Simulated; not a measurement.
**Structure relaxation of Rb2S3**

The calculation used DFT PBE, scalar-relativistic, plane waves, PAW. Cutoff 420 eV, Γ-centred k mesh, Gaussian smearing, no spin polarisation in the final step.

This is the end of a relaxation of cell and atoms.

```xyz
10
Lattice="3.7841 -5.3528 0.0000 3.7841 5.3528 0.0000 0.0000 0.0000 7.9389" Properties=species:S:1:pos:R:3 pbc="T T T"
Rb    3.7841   -0.8677    2.4476
Rb    3.7841    0.8677    6.4171
Rb    3.7841    4.2130    0.3136
Rb    3.7841   -4.2130    4.2830
S     1.7014    1.6827    1.2052
S     5.8667   -1.6827    5.1746
S     5.8667    1.6827    1.2052
S     1.7014   -1.6827    5.1746
S     3.7841   -3.2257    0.0475
S     3.7841    3.2257    4.0169
```

Energies over the elements count from the elements' standard structures at the same level, with no empirical corrections.

What space group does it have?

Cmc2_1 (No. 36). Conventional cell: a = 7.568 Å, b = 10.706 Å, c = 7.939 Å. Around Rb on Wyckoff site a (2 atoms of the primitive cell) lie 7 S at 3.36–3.53 Å and 1 Rb at 3.82 Å; around Rb on Wyckoff site a (2 atoms of the primitive cell) lie 7 S at 3.28–3.56 Å, 1 Rb at 3.82 Å and 1 S at 3.83 Å; S on Wyckoff site b (4 atoms of the primitive cell) has 1 S at 2.11 Å; S on Wyckoff site a (2 atoms of the primitive cell) is coordinated by 2 S at 2.11 Å.

What is its formation energy per atom?

-0.800 eV/atom.

Is it a metal?

No, the gap on the 6×6×4 mesh is 1.30 eV.

The final run used a 6×6×4 mesh on its 10-atom cell and 0.02 eV smearing.

Cost: 3 runs of about 10 core-minutes in all, on Arm Neoverse V2 (shared hosts).